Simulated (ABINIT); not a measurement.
Crystal: SiC (Moissanite 3C).

```
Si C
1.0
     0.00000    2.17900    2.17900
     2.17900    0.00000    2.17900
     2.17900    2.17900    0.00000
Si C
1 1
Direct
  0.00000 0.00000 0.00000
  0.75000 0.75000 0.75000
```

Base run:

| Item | Value |
| --- | --- |
| Program | ABINIT 10.8.3 (patched build) |
| Functional | RPBE |
| Potentials or basis | JTH PAW PBE v2.0 |
| Cutoff | 626 eV |
| k mesh | 10 × 10 × 10 |
| Occupations | fermi-dirac, width 0.05 eV |
| Spin | no spin polarisation |

Its results: band gap on the k mesh 1.38 eV, indirect (least direct gap 4.58 eV); pressure 5.8 GPa.

Q: After a change of settings the same cell gave: band gap on the k mesh 1.24 eV, indirect (least direct gap 4.48 eV); pressure -1.1 GPa. Which change was it?
A. functional from RPBE to LDA
B. functional from RPBE to revPBE
C. functional from RPBE to AM05
D. functional from RPBE to PW91

A: C.

AM05 binds more tightly than RPBE, so the same cell stands under less pressure.

Caveats: the PAW data sets were made with another functional, which shifts forces and pressure a little.

Cost: 11 timed runs behind this (inputs of 2 atoms) took 8 to 36 s of wall time each (median 11 s), on one thread of Arm Neoverse V2. For example: LDA single point, 8 s; PBE single point, 9.1 s; RPBE single point, 9.2 s; PW91 single point, 12 s. This isn't a like-for-like benchmark. The hosts were shared with other jobs.
